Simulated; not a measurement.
**Equation of state of HfOs**

Space group Pm-3m (No. 221). a = 3.239 Å, b = 3.239 Å, c = 3.239 Å, α = 90.00°, β = 90.00°, γ = 90.00°
| atom | site | symmetry | x | y | z |
| --- | --- | --- | --- | --- | --- |
| Hf | 1a | m-3m | 0.0000 | 0.0000 | 0.0000 |
| Os | 1b | m-3m | 0.5000 | 0.5000 | 0.5000 |

The runs use the primitive cell with vectors (3.239, 0.000, 0.000), (0.000, 3.239, 0.000), (0.000, 0.000, 3.239) Å, to which the k mesh refers.

It takes space group Pm-3m (No. 221, cubic). The conventional cell has a = 3.239 Å, b = 3.239 Å, c = 3.239 Å, α = 90.00°, β = 90.00°, γ = 90.00°. Around Hf (site symmetry m-3m) lie 8 Os at 2.81 Å. Around Os (site symmetry m-3m) lie 8 Hf at 2.81 Å.

The cell is COD entry 1523505, as deposited and not checked against the literature; nothing was relaxed.

No spin–orbit coupling, which matters for the heavy atoms here.

Methods: DFT, PBE, all-electron LAPW, scalar-relativistic; DFT, PBE, PAW with the program's default frozen-core files, scalar-relativistic.

For LAPW: a Γ-centred 10×10×10 k mesh, Fermi–Dirac smearing of 0.05 eV, basis error target 1 meV/atom, no spin polarisation. PAW takes a cutoff of 420 eV at this cell. The runs share mesh, smearing and spin set-up. Plane-wave (PAW) pressures include the program's estimate of the Pulay term.

The cell above is scaled evenly, with fractional coordinates and shape held.

```csv
V/V(cell),V (Å³/atom),"P, LAPW (GPa)","P, PAW (GPa)","free energy over the lowest listed, PAW (meV/atom)"
0.9500,16.141,17.82,17.81,60.9
0.9750,16.566,10.60,10.59,23.4
1.0000,16.990,4.31,4.29,3.9
1.0250,17.415,-1.22,-1.24,0.0
1.0500,17.840,?,?,?
```

Problem. Fill in the row V/V(cell) = 1.0500.

Solution. P, LAPW (GPa) = -6.13, P, PAW (GPa) = -6.15, free energy over the lowest listed, PAW (meV/atom) = 9.9.

Problem. What do Birch–Murnaghan fits to the pressures give?

Solution. LAPW: V0 = 17.32 Å³/atom, B0 = 218 GPa, B0′ = 4.3; PAW: V0 = 17.31 Å³/atom, B0 = 219 GPa, B0′ = 4.3.

PAW's V0 lies -0.01 % from the all-electron value and its B0 0.1 %. Symmetry fixes shape and coordinates here, so this is the relaxed modulus.

Cost: 10 timed runs behind this (inputs of 2 atoms) took 4.4 to 36 s of wall time each (median 20 s), on one thread (processor not recorded). The program was a development build.
